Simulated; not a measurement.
# Ru (Fm-3m): further runs, part 2 of 2

The steps go on from the part before.

### 4 Single point, r2SCAN+rVV10+U, spin-orbit coupling, no magnetisation

input.yaml

```yaml
crystal:
  lattice:
    - [0.0, 1.915, 1.915]
    - [1.915, 0.0, 1.915]
    - [1.915, 1.915, 0.0]
  atoms:
    - { symbol: Ru, position: [0.0, 0.0, 0.0] }
hamiltonian:
  xc: r2scan
  pseudopotentials: { kind: nc_fr, accuracy: standard }
  dispersion: rvv10
  hubbard: { sites: [{ species: Ru, l: d, u_eff: 4.5 }], projectors: atomic }
magnetization:
  noncollinear: true
  spin_orbit: true
kpoints:
  mp_grid: { grid: [12, 12, 12] }
scf:
  occupations: { method: methfessel_paxton, width: 0.05 }
output:
  forces: true
  stress: true
  eigenvalues: true
```

Potentials or basis: PseudoDojo standard (PBE files).

Started as:

```bash
$ dft run input.yaml --threads 1 --pin off --max-ram 2560MiB --backend cpu --events-out ev --progress --plain --runs-dir out
```

Output:

```text
Warning: hamiltonian.xc reads the kinetic-energy density τ on the library's norm-conserving files, and those of Ru were made for PBE
Warning: RAYON_NUM_THREADS=1 ignored (pool sized by the plan → 1); use --threads N
Engine: dft, x86_64-unknown-linux-gnu
Pseudopotentials: kind: nc_fr
Pseudopotential: Ru, nc_fr, valence charge 16, recommended cutoff 1142.878222 eV (normal), Ru.nc_fr.paw (PseudoDojo's, or run here from an input of PseudoDojo's; its table is named by hamiltonian.pseudopotentials.accuracy)
Functional definition: r2SCAN+rVV10
  parameter k0 = 0.174
  parameter k1 = 0.065
  parameter a1 = 4.9479
  exchange = r2scan_x(k0 = k0, k1 = k1, a1 = a1)
  correlation = r2scan_c + rvv10(11.95, 0.0093)
non-collinear run that drives no moment, with spin-orbit: no starting moment large enough to seed its density (crystal.atoms[].spin), no starting occupations that ask for one, no magnetisation constraint and no magnetic field, so the semilocal B_xc is pinned to zero
Crystal: 1 atoms, lattice volume = 14.045 Å³
Basis set: ecut = 1142.878222 eV, 1243 PW (Γ), exchange–correlation on 120×120×120 points (64 copies of the dense FFT grid, shifted against one another)
Bands: 24, of which v1, the nominal top of the filled ones, is band 16 counted from 1 (15 counted from 0)
Symmetry: 48 space group operations + 48 with time reversal
Magnetic group: BNS 225.117 (UNI 1619), of the structure as read, at distance tolerance 2.4e-5 Å
k-points: 72 of 1728
Projection manifold: j_resolved (fully-relativistic pseudo-atomic orbitals)
Non-local potential: Ru, projectors of the file, l = 0: 2, l = 1: 4, l = 2: 4
Initial density: superposition of atomic densities (chi_scale 0.1, normalization cell)
Initial wavefunctions: pseudopotential atomic-orbital guess
Functional: x = r2scan, c = r2scan + rvv10(b = 11.95, C = 0.0093); τ floored in thin density (d = 2e-4 eV/Å³)
SCF iter   1: F=—  HF=-2773.502771 eV  |F-HF|=—  |Δ(HF+E_count)|=         —  Δρ=9.50e-2  dr2=1.08e0  dr2_τ=1.54e-1  dr2_m=0.00e0 (ungated)  ethr=3.10e-3  |M|=0.00e0 ∫|m|=0.00e0 μB  |m|>n=0.0e0 m-floor=0.0e0 τ_xc=0.0e0  β_m=0.30  ⟨swp⟩=9.1  Hψ=11436  notcnv=0  defer=20
preconditioner: auto → none  [metal: Δε(μ)=0.008 eV  Ē_g=12.347 eV  σ=0.050 eV  W_gap=0.14  n_scr=0 (ndim 8)  ℏωp=28.0 eV  f_vac=0.000  D(μ)=1.36/eV (n_scr^D=14)]
SCF iter   2: F=—  HF=-2773.332140 eV  |F-HF|=—  |Δ(HF+E_count)|=   1.71e-1  S|Δr|=    0.00e0  Δρ=4.27e-2  dr2=1.54e-1  dr2_τ=4.32e-2  dr2_m=0.00e0 (ungated)  ethr=3.10e-3  |M|=0.00e0 ∫|m|=0.00e0 μB  |m|>n=0.0e0 m-floor=0.0e0 τ_xc=0.0e0  β_m=0.41  ⟨swp⟩=2.9  Hψ=3488  notcnv=0  defer=212
SCF iter   3: F=—  HF=-2773.449794 eV  |F-HF|=—  |Δ(HF+E_count)|=   1.18e-1  S|Δr|=    0.00e0  Δρ=1.55e-2  dr2=1.14e-2  dr2_τ=3.18e-3  dr2_m=0.00e0 (ungated)  ethr=9.63e-4  |M|=0.00e0 ∫|m|=0.00e0 μB  |m|>n=0.0e0 m-floor=0.0e0 τ_xc=0.0e0  β_m=0.58  ⟨swp⟩=2.7  Hψ=2654  notcnv=0  defer=212
SCF iter   4: F=—  HF=-2773.477170 eV  |F-HF|=—  |Δ(HF+E_count)|=   2.74e-2  S|Δr|=    0.00e0  Δρ=4.66e-3  dr2=2.18e-3  dr2_τ=4.80e-4  dr2_m=0.00e0 (ungated)  ethr=7.10e-5  |M|=0.00e0 ∫|m|=0.00e0 μB  |m|>n=0.0e0 m-floor=0.0e0 τ_xc=0.0e0  β_m=0.79  ⟨swp⟩=2.7  Hψ=2902  notcnv=0  defer=212
SCF iter   5: F=—  HF=-2773.476851 eV  |F-HF|=—  |Δ(HF+E_count)|=   3.19e-4  S|Δr|=    0.00e0  Δρ=9.36e-4  dr2=5.08e-5  dr2_τ=1.21e-5  dr2_m=0.00e0 (ungated)  ethr=1.36e-5  |M|=0.00e0 ∫|m|=0.00e0 μB  |m|>n=0.0e0 m-floor=0.0e0 τ_xc=0.0e0  β_m=0.89  ⟨swp⟩=2.7  Hψ=2590  notcnv=0  defer=212
SCF iter   6: F=—  HF=-2773.476892 eV  |F-HF|=—  |Δ(HF+E_count)|=   4.06e-5  S|Δr|=    0.00e0  Δρ=4.53e-4  dr2=2.08e-5  dr2_τ=3.82e-6  dr2_m=0.00e0 (ungated)  ethr=3.17e-7  |M|=0.00e0 ∫|m|=0.00e0 μB  |m|>n=0.0e0 m-floor=0.0e0 τ_xc=0.0e0  β_m=0.94  ⟨swp⟩=2.2  Hψ=2140  notcnv=0  defer=212
SCF iter   7: F=—  HF=-2773.476890 eV  |F-HF|=—  |Δ(HF+E_count)|=   1.38e-6  S|Δr|=    0.00e0  Δρ=5.90e-5  dr2=4.82e-7  dr2_τ=7.04e-8  dr2_m=0.00e0 (ungated)  ethr=1.30e-7  |M|=0.00e0 ∫|m|=0.00e0 μB  |m|>n=0.0e0 m-floor=0.0e0 τ_xc=0.0e0  β_m=0.97  ⟨swp⟩=2.2  Hψ=2196  notcnv=0  defer=212
SCF iter   8: F=-2773.476890 eV  HF=-2773.476890 eV  |F-HF|=1.02e-9  |Δ(HF+E_count)|=   6.07e-9  S|Δr|=    0.00e0  Δρ=3.81e-6  dr2=8.43e-10  dr2_τ=2.63e-10  dr2_m=0.00e0 (ungated)  ethr=6.25e-10  |M|=0.00e0 ∫|m|=0.00e0 μB  |m|>n=0.0e0 m-floor=0.0e0 τ_xc=0.0e0  ⟨swp⟩=12.4  Hψ=10279  notcnv=0
SCF 1 converged in 8 iterations: F = -2773.476890 eV  dr2 = 8.43e-10
SCF converged after 8 iterations
Stability not checked: this state was not tested for a lower state beside it, because cold or Methfessel-Paxton smearing, or corrected tetrahedra, fill the levels in a way that the test cannot read (fill_not_monotonic; see scf.lower_state_search)
Magnetization: |M| = 0.0000 μB,  M = (+0.0000, +0.0000, +0.0000) μB
Absolute magnetization: 0.0000 μB (∫|m|)
  site 0: m = (+0.0000, +0.0000, +0.0000) μB, |m| = 0.0000 μB  (R = 1.12 Å)
Free energy (F): -2773.476890 eV
Harris-Foulkes:  -2773.476890 eV  (|F-HF|=1.02e-9)
Internal energy: -2773.477247 eV  (E = F + TS)
E sigma→0 (E₀):  -2773.476979 eV
Entropy (-TS):   0.000357 eV (0.357 meV/atom)
Fermi energy:    21.546900 eV
Step filling:    the computed levels leave a gap of 0.0773 eV = 1.5 smearing widths at the electron count; against every level under it full and every level over it empty, smearing changes F+E_penalty+E_count by +0.205 meV and its σ→0 estimate by +0.116 meV
--- Per-component energies (eV) ---
  E_band       = -90.689065
  E_kinetic    = 891.793896
  E_local      = -1586.891947  (includes V_loc(G=0)·N_el)
  E_nonlocal   = 214.315531
  E_hartree    = 402.321461
  E_xc         = -492.111092
  E_vxc        = -431.806943  (∫ρ·V_xc dr)
  E_hubbard    = 3.520418  (on-site DFT+U / exact-exchange correction)
  E_vhub       = -11.071673  (the Hubbard potential's part of the band-sum identity)
  E_vtau       = 28.328495  (kinetic-family band-sum trace: ∫τ·v_τ [+ j·A + Jᵃ·Aᵃ] dr)
  E_ewald      = -2206.425514
  E_smearing   = 0.000357  (= −TS)
  E_closure    = -0.000000  (closes the sum)
  Σ components = -2773.476890   (vs F -2773.476890, Δ=0.00e0)
--- Hubbard shell moments (per corrected site; Tr N, ν in electrons; μ in μ_B) ---
  shell 0: Tr N=8.0500  μ_S=(-0.0000, +0.0000, -0.0000)  μ_L=(+0.0000, -0.0000, +0.0000)  μ=(-0.0000, +0.0000, -0.0000)  ν=0.0531 (axis n/a)
--- Forces (eV/Å), atoms counted from 1 ---
  atom   1  Ru     0.00000000    -0.00000000    -0.00000000
  max |Σ_I F_I| component: 9.65e-25 eV/Å
--- Stress (GPa, compression-positive) ---
      -26.191922      -0.000000      -0.000000
       -0.000000     -26.191922      -0.000000
       -0.000000      -0.000000     -26.191922
  P = ⅓ Tr σ = -26.1919 GPa (-261.919 kbar)
--- Band table (eV; the first three rows and the last of 72) ---
  k-point 0: bands = ["-52.6985", "-52.6985", "-23.6422", "-23.6422", "-20.1310", "-20.1310", "-20.1310", "-20.1310", "14.3541", "14.3541", "18.6467", "18.6467", "18.6467", "18.6467", "18.9608", "18.9608", "21.3801", "21.3801", "21.3801", "21.3801", "38.2948", "38.2948", "44.0336", "44.0336"]
  k-point 1: bands = ["-52.6886", "-52.6886", "-23.6688", "-23.6688", "-20.1866", "-20.1866", "-20.1415", "-20.1415", "14.6391", "14.6391", "18.5465", "18.5465", "18.7622", "18.7622", "19.0485", "19.0485", "21.2819", "21.2819", "21.3216", "21.3216", "38.7704", "38.7704", "42.7776", "42.7776"]
  k-point 2: bands = ["-52.6733", "-52.6733", "-23.7420", "-23.7420", "-20.3322", "-20.3322", "-20.1696", "-20.1696", "15.2434", "15.2434", "18.3806", "18.3806", "18.9710", "18.9710", "19.3377", "19.3377", "21.1530", "21.1530", "21.3107", "21.3107", "39.8621", "39.8621", "40.4967", "40.4967"]
  k-point 71: bands = ["-52.4827", "-52.4827", "-24.1816", "-24.1816", "-20.8973", "-20.8973", "-20.6927", "-20.6927", "15.7693", "15.7693", "17.6552", "17.6552", "17.7341", "17.7341", "20.9985", "20.9985", "23.9885", "23.9885", "32.9023", "32.9023", "33.3003", "33.3003", "34.7515", "34.7515"]
Occupation matrices written to <dir>
```

occupation_matrices:

```text
# The occupation matrices of the corrected shells as a run of the program 0.0.0 ended. An entry of
[... 30 lines left out ...]
      - [[-5.421010862427522e-20, 1.8846483076408183e-19], [-9.571472303973594e-20, -0.006332063593870296], [-0.006332063593870297, 3.2864878353466853e-19], [5.251604272976662e-20, -2.414043899674756e-20], [3.549874073494553e-30, 0.0], [2.2768245622195593e-18, -2.256495771485456e-18], [1.951563910473908e-18, 4.912791094074942e-20], [-8.673617379884035e-19, 1.3446648037662018e-20], [-4.228388472693467e-18, 0.017668047223326256], [0.7972502374517184, -2.61012178719941e-53]]
```

Run time: 52 s. Hardware: 1 thread of Intel Xeon Platinum 8259CL at 2.50GHz (Skylake/Cascade Lake), shared host; peak memory 0.74 GiB.

What came out:

```yaml
Free_energy: -2773.4769 eV
Band_gap_on_the_k_mesh: none (metal or under the smearing width)
```

Caveat: the meta-GGA runs on potentials made for a GGA; the rVV10 pressure on norm-conserving files is uncertain; the potentials were made for another functional, which shifts forces and pressure; U without spin polarisation on a metal has little footing; pairwise dispersion overbinds metals, which lowers pressure and volume; the U is typed as a test and isn't derived for this compound.

### 5 Summary

```tsv
task	level	potentials or basis	spin	U	cell	k mesh	cutoff (eV)	smearing	hubbard projectors	double counting	other keys	mesh quality	gap on the mesh (eV)	pressure (GPa)
electrostatic potential	LDA	PseudoDojo stringent (PBEsol files)	off	-	volume scaled by 0.92	8 × 8 × 8	1143	gaussian 0.15 eV	-	-	hamiltonian.xc = lda	coarse	none	6.6
single point	PBE+D4	built-in PAW earlier set	off	-	as given	12 × 12 × 12	660	tetrahedron	-	-	accuracy = medium; scf.mixing.preconditioner = resta	not flagged	none	-10.1
single point	r2SCAN+rVV10+U	PseudoDojo standard (PBE files)	SOC, no magnetisation	Ru d U = 4.5 eV	as given	12 × 12 × 12	1143	methfessel-paxton 0.05 eV	atomic	fll (the default)	-	not flagged	none	-
```

Caveats: some runs use coarse meshes; the potentials were made for another functional, which shifts forces and pressure (some runs); pairwise dispersion overbinds metals, which lowers pressure and volume (some runs); with tetrahedron occupations forces and stress needn't match the slope of the energy (some runs); the meta-GGA runs on potentials made for a GGA (some runs); the rVV10 pressure on norm-conserving files is uncertain (some runs); U without spin polarisation on a metal has little footing (some runs); the U is typed as a test and isn't derived for this compound (some runs).

Total energies depend on the potentials used, so only differences within one code and one set of settings carry meaning.
